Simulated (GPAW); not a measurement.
# As (Pm-3m) in GPAW: equation of state with r2SCAN

Aim: the equation of state of As with r2SCAN.

Everything below comes from runs of GPAW 26.7.0. Logs are shortened: lines on timing, memory, paths and dates and some standing lists are left out, and cuts for length are marked. The log counts tension as positive stress, the text compression.

### 1 The structure

The structure is cubic, space group Pm-3m (No. 221). The conventional cell has a = 2.704 Å, b = 2.704 Å, c = 2.704 Å, α = 90.00°, β = 90.00°, γ = 90.00°. Around As (site symmetry m-3m) lie 6 As at 2.70 Å.

This isn't the form of As at room conditions, which is rhombohedral.

### 2 Equation of state, r2SCAN

The input, run.py:

```python
from ase import Atoms
from ase.eos import EquationOfState
from ase.io import Trajectory
from ase.units import GPa
from gpaw import GPAW, PW

atoms = Atoms(['As'],
              cell=[[2.7036817444, 0.0, 0.0],
                    [0.0, 2.7036817444, 0.0],
                    [0.0, 0.0, 2.7036817444]],
              scaled_positions=[[0.5, 0.5, 0.5]],
              pbc=True)

traj = Trajectory('eos.traj', 'w')
volumes, energies = [], []
for x in [0.94, 0.96, 0.98, 1.0, 1.02, 1.04, 1.06]:
    a = atoms.copy()
    a.set_cell(atoms.cell * x**(1 / 3), scale_atoms=True)
    calc = GPAW(mode=PW(600),
                xc='MGGA_X_R2SCAN+MGGA_C_R2SCAN',
                kpts={'size': (10, 10, 10), 'gamma': True},
                occupations={'name': 'fermi-dirac', 'width': 0.05},
                nbands=9,
                convergence={'density': 1e-05, 'energy': 1e-05},
                maxiter=150,
                txt=f'eos-{x:.2f}.txt')
    a.calc = calc
    energies.append(a.get_potential_energy(force_consistent=True))
    volumes.append(a.get_volume())
    p = -a.get_stress()[:3].mean() / GPa
    calc.write(f'eos-{x:.2f}.gpw')
    traj.write(a)
    print(f'{x:.2f} {volumes[-1]:10.4f} A^3 {energies[-1]:14.6f} eV {p:9.3f} GPa', flush=True)

v0, e0, B = EquationOfState(volumes, energies, eos='birchmurnaghan').fit()
print(f'V0 = {v0:.4f} A^3, E0 = {e0:.6f} eV, B0 = {B / GPa:.2f} GPa')
```

Potentials or basis: GPAW PAW data sets (gpaw-data 1.2.1), pw.

Run with:

```sh
$ OMP_NUM_THREADS=1 python run.py
```

The program printed:

```text
__  _  _
 | _ |_)|_||  |
 |__||  | ||/\| - 26.7.0

Input parameters:
  mode=PW(ecut=600.0),
  convergence={'density': 1e-05, 'energy': 1e-05},
  kpts=MonkhorstPack(size=(10, 10, 10), gamma=True),
  maxiter=150,
  nbands=9,
  occupations=Occupations(name='fermi-dirac', width=0.05),
  xc=XC(name='MGGA_X_R2SCAN+MGGA_C_R2SCAN')

Diagonalizing LCAO Hamiltonian
Converting LCAO to pw mode
   .------.
  /|      |
 * |      |
 | .-As---.
 |/      /
 *------*

Atoms  # Å, Bohr magnetons
|   | symbol |        x |        y |        z |    initial magnetic moments |
|---|--------|----------|----------|----------|-----------------------------|
| 0 |     As | 1.324245 | 1.324245 | 1.324245 | ( 0.0000,  0.0000,  0.0000) |

Unit cell  # Å
| periodic |        x |        y |        z |  lengths |    angles |
|----------|----------|----------|----------|----------|-----------|
|      yes | 2.648489 | 0.000000 | 0.000000 | 2.648489 | 90.000000 |
|      yes | 0.000000 | 2.648489 | 0.000000 | 2.648489 | 90.000000 |
|      yes | 0.000000 | 0.000000 | 2.648489 | 2.648489 | 90.000000 |

Number of symmetries: 48
Symmetry operations  # r_c * U_cc + t_c -> r_c
|    | kind |            matrix            |
|----|------|------------------------------|
|  0 |  E   |  1, 0, 0,  0, 1, 0,  0, 0, 1 |
|  1 |  σ   |  1, 0, 0,  0, 1, 0,  0, 0,-1 |
|  2 |  σ   |  1, 0, 0,  0, 0, 1,  0, 1, 0 |
|  3 |  C4  |  1, 0, 0,  0, 0, 1,  0,-1, 0 |
|  4 |  C4  |  1, 0, 0,  0, 0,-1,  0, 1, 0 |
|  5 |  σ   |  1, 0, 0,  0, 0,-1,  0,-1, 0 |
|  6 |  σ   |  1, 0, 0,  0,-1, 0,  0, 0, 1 |
|  7 |  C2  |  1, 0, 0,  0,-1, 0,  0, 0,-1 |
|  8 |  σ   |  0, 1, 0,  1, 0, 0,  0, 0, 1 |
|  9 |  C2  |  0, 1, 0,  1, 0, 0,  0, 0,-1 |
| 10 |  C3  |  0, 1, 0,  0, 0, 1,  1, 0, 0 |
| 11 |  S6  |  0, 1, 0,  0, 0, 1, -1, 0, 0 |
| 12 |  S6  |  0, 1, 0,  0, 0,-1,  1, 0, 0 |
| 13 |  C3  |  0, 1, 0,  0, 0,-1, -1, 0, 0 |
| 14 |  C4  |  0, 1, 0, -1, 0, 0,  0, 0, 1 |
| 15 |  S4  |  0, 1, 0, -1, 0, 0,  0, 0,-1 |
| 16 |  C3  |  0, 0, 1,  1, 0, 0,  0, 1, 0 |
| 17 |  S6  |  0, 0, 1,  1, 0, 0,  0,-1, 0 |
| 18 |  σ   |  0, 0, 1,  0, 1, 0,  1, 0, 0 |
| 19 |  C4  |  0, 0, 1,  0, 1, 0, -1, 0, 0 |
| 20 |  C2  |  0, 0, 1,  0,-1, 0,  1, 0, 0 |
| 21 |  S4  |  0, 0, 1,  0,-1, 0, -1, 0, 0 |
| 22 |  S6  |  0, 0, 1, -1, 0, 0,  0, 1, 0 |
| 23 |  C3  |  0, 0, 1, -1, 0, 0,  0,-1, 0 |
| 24 |  S6  |  0, 0,-1,  1, 0, 0,  0, 1, 0 |
| 25 |  C3  |  0, 0,-1,  1, 0, 0,  0,-1, 0 |
| 26 |  C4  |  0, 0,-1,  0, 1, 0,  1, 0, 0 |
| 27 |  σ   |  0, 0,-1,  0, 1, 0, -1, 0, 0 |
| 28 |  S4  |  0, 0,-1,  0,-1, 0,  1, 0, 0 |
| 29 |  C2  |  0, 0,-1,  0,-1, 0, -1, 0, 0 |
| 30 |  C3  |  0, 0,-1, -1, 0, 0,  0, 1, 0 |
| 31 |  S6  |  0, 0,-1, -1, 0, 0,  0,-1, 0 |
| 32 |  C4  |  0,-1, 0,  1, 0, 0,  0, 0, 1 |
| 33 |  S4  |  0,-1, 0,  1, 0, 0,  0, 0,-1 |
| 34 |  S6  |  0,-1, 0,  0, 0, 1,  1, 0, 0 |
| 35 |  C3  |  0,-1, 0,  0, 0, 1, -1, 0, 0 |
| 36 |  C3  |  0,-1, 0,  0, 0,-1,  1, 0, 0 |
| 37 |  S6  |  0,-1, 0,  0, 0,-1, -1, 0, 0 |
| 38 |  σ   |  0,-1, 0, -1, 0, 0,  0, 0, 1 |
| 39 |  C2  |  0,-1, 0, -1, 0, 0,  0, 0,-1 |
| 40 |  σ   | -1, 0, 0,  0, 1, 0,  0, 0, 1 |
| 41 |  C2  | -1, 0, 0,  0, 1, 0,  0, 0,-1 |
| 42 |  C2  | -1, 0, 0,  0, 0, 1,  0, 1, 0 |
| 43 |  S4  | -1, 0, 0,  0, 0, 1,  0,-1, 0 |
| 44 |  S4  | -1, 0, 0,  0, 0,-1,  0, 1, 0 |
| 45 |  C2  | -1, 0, 0,  0, 0,-1,  0,-1, 0 |
| 46 |  C2  | -1, 0, 0,  0,-1, 0,  0, 0, 1 |
| 47 |  i   | -1, 0, 0,  0,-1, 0,  0, 0,-1 |

BZ-sampling:
  Number of BZ points: 1000
  Number of IBZ points: 56

  Monkhorst-Pack size: [10, 10, 10]
  Monkhorst-Pack shift: [0.05, 0.05, 0.05]

K-points  # in reciprocal-cell coordinates
|     |                                coordinates |     weight |
|-----|--------------------------------------------|------------|
|   0 | (  0.00000000,   0.00000000,   0.00000000) | 0.00100000 |
|   1 | (  0.10000000,   0.00000000,   0.00000000) | 0.00600000 |
|   2 | (  0.10000000,   0.10000000,   0.00000000) | 0.01200000 |
|   3 | (  0.10000000,   0.10000000,   0.10000000) | 0.00800000 |
|   4 | (  0.20000000,   0.00000000,   0.00000000) | 0.00600000 |
|   5 | (  0.20000000,   0.10000000,   0.00000000) | 0.02400000 |
|   6 | (  0.20000000,   0.10000000,   0.10000000) | 0.02400000 |
|   7 | (  0.20000000,   0.20000000,   0.00000000) | 0.01200000 |
|   8 | (  0.20000000,   0.20000000,   0.10000000) | 0.02400000 |
|   9 | (  0.20000000,   0.20000000,   0.20000000) | 0.00800000 |
| ... |                                            |            |
|  55 | (  0.50000000,   0.50000000,   0.50000000) | 0.00100000 |

Plane wave coefficients: 638
Cutoff: 600.0 eV

Spin-components: 1 (collinear spins)
Bands:           9
Projectors:      5
Spin-degeneracy: 2
Datatype:        complex128

Parallelization:
  kpt:    1
  domain: 1
  band:   1

Density:
  Valence electrons: 5.0
  Components: 1
  Grid points: [15 15 15]
  Charge: 0.0  # |e|

Potential:
  Grid points: [15 15 15]

species:
  As:
    name:    Arsenic
    Z:       33.0
    valence: 5
    core:    28
    charge:  0.0  # [|e|]
    compensation charges:
      type: gauss
      rc: 0.33  # [Å]
      lmax: 2
    cutoffs:
      filter: 1.87  # [Å]
      core: 2.96  # [Å]
    projectors
    | kind |    occ | energy [eV] | rcut [Å] |
    |------|--------|-------------|----------|
    |   4s |  2.000 |     -14.487 |    1.058 |
    |   4p |  3.000 |      -5.196 |    1.058 |
    |    s |        |      12.725 |    1.058 |
    |    p |        |      22.016 |    1.058 |
    |    d |        |       0.000 |    1.058 |

    Using partial waves for As as LCAO basis

Reference energy: -61502.973600  # eV

eigensolver:
  PPCG
  Converge bands: occupied
  niter=2

density mixing:
  MSR1-Mixer
  Pratt-step length: 0.05
  Maximum mixing coefficient: 0.75
  Old densities: 10
  SVD Regularization: 0.005
  Good broyden scale: 1.0
  Trust region scale: 1.0
  Backstep threshold: 4.0
  History deletion threshold: 6.0
  Fourier metric: weight=20.0, sigma=0.015

occupation numbers:
  Fermi-Dirac:
    width: 0.0500  # eV

poisson solver:
  ecut: 4800.0  # eV

xc functional:
  name: MGGA_X_R2SCAN+MGGA_C_R2SCAN with 2 nearest neighbor stencil

convergence criteria:
- Maximum integral of absolute [dens]ity change: 1e-05 electrons / valence electron
- Maximum [total energy] change in last 3 cyles: 1e-05 eV / valence electron
- Maximum integral of absolute [eigenst]ate change: 4e-08 eV^2 / valence electron
maximum number of iterations: 150

SCF iterations
|iter     | |      energy | eigst |  dens |
|---------|-|-------------|-------|-------|
|iter:   1| |  -13.758404 | -0.70 |       |
|iter:   2| |  -12.988368 | -1.83 | -1.33 |
|iter:   3| |-1307.117777 | +2.72 | -1.27 |
|iter:   4| |  -12.940146 | +1.16 | +1.02 |
|iter:   5| |  -13.012526 | -1.11 | -1.69 |
|iter:   6| |  -13.012890 | -4.07 | -2.17 |
|iter:   7| |  -13.012941 | -4.79 | -2.33 |
|iter:   8| |  -13.012945 | -6.71 | -3.24 |
|iter:   9| |  -13.012945c| -7.56c| -4.08 |
|iter:  10| |  -13.012945c| -7.75c| -4.37 |
|iter:  11| |  -13.012945c| -8.21c| -4.57 |
|iter:  12| |  -13.012945c| -8.45c| -4.84 |
|iter:  13| |  -13.012945c| -9.10c| -5.23c|

Converged in 13 steps
Energy contributions relative to reference atoms: (reference = -61502.973600)

Energy contributions:
  Kinetic:           9.378254
  Coulomb:          -8.065249
  Zero:             -0.123574
  External:          0.000000
  Xc:              -14.201646
  Entropy:          -0.001460
  Spinorbit:         0.000000
  ----------------------------
  Free energy:     -13.013675
  Extrapolated:    -13.012945

dipole moment: (-0.000003, -0.000003, -0.000003)  # |e|*Ang

Fermi level: 8.280
Eigenvalues  # (at kpt = [0.000, 0.000, 0.000])
| band index |      eig [eV] | occ [0-2] |
|------------|---------------|-----------|
|          0 |        -7.965 |     2.000 |
|          1 |        12.943 |     0.000 |
|          2 |        12.943 |     0.000 |
|          3 |        12.943 |     0.000 |
|          4 |        17.347 |     0.000 |
|          5 |        17.347 |     0.000 |
|          6 |        20.546 |     0.000 |
|          7 |        35.787 |     0.000 |
|          8 |        35.787 |     0.000 |

No gap
No difference between direct/indirect transitions

Stress tensor  # eV/Ang^3
|         x |         y |         z |
|-----------|-----------|-----------|
| -0.038460 |  0.000000 |  0.000000 |
|  0.000000 | -0.038460 |  0.000000 |
|  0.000000 |  0.000000 | -0.038460 |

# Writing to eos-0.94.gpw (mode='')
```

Run time: 1.9 min. Hardware: 1 thread of Arm Neoverse V1, shared host; peak memory 0.41 GiB.

What came out:

- Equilibrium volume: 19.70 Å³/atom (rough: see the caveat)
- Bulk modulus: 91 GPa (rough)

Energy against volume, from the lowest point:
```tsv
volume (Å³/atom)	energy (meV/atom)
18.578	20.25
18.973	8.07
19.368	1.55
19.764	0.00
20.159	2.89
20.554	9.63
20.949	19.85
```

Caveat: the PAW data sets were made with another functional, which shifts forces and pressure a little.
